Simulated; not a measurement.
Crystal: NiS (Millerite).

```
Ni S
1.0
     4.80950    2.77677    1.04997
    -4.80950    2.77677    1.04997
     0.00000   -5.55353    1.04997
Ni S
3 3
Direct
  0.26362 0.00019 0.00019
  0.00019 0.00019 0.26362
  0.00019 0.26362 0.00019
  0.39160 0.72880 0.72880
  0.72880 0.72880 0.39160
  0.72880 0.39160 0.72880
```

Base run:

```yaml
Program: an electronic-structure code
Functional: PBE
Potentials_or_basis: built-in PAW
Cutoff: "420 eV (not typed: the program's choice for these potentials)"
k_mesh: 8 × 8 × 8
Occupations: fermi-dirac, width 0.05 eV
Spin: collinear spin, ferromagnetic start
Starting_moments: "[1.0, 1.0, 1.0, 0.0, 0.0, 0.0] μB"
Fixed_moment: 3 μB
```

Its results: pressure 3.0 GPa; site moments Ni +0.73; S +0.18 μB; largest force 0.154 eV/Å.

The run is repeated on the same cell with these changes: fixed moment from 3 μB to 0.8 μB; moments at the start from [1.0, 1.0, 1.0, 0.0, 0.0, 0.0] to [0.27, 0.27, 0.27, 0.0, 0.0, 0.0]. What comes out?

Pressure -0.9 GPa; site moments Ni +0.19; S +0.05 μB; largest force 0.080 eV/Å.

Caveats: the total moment is fixed, so each spin has its own Fermi level; the thresholds are loose for stress.

Of two timed runs behind this (PBE single point; inputs of 6 atoms), the shorter took 37 s of wall time and the longer 39 s, on 2 threads of Arm Neoverse V1. Launch command: `dft run input.yaml --threads 2 --pin off --max-ram 5632MiB --backend cpu --events-out ev --progress --plain --runs-dir out`. The hosts were shared, and the program was a development build.
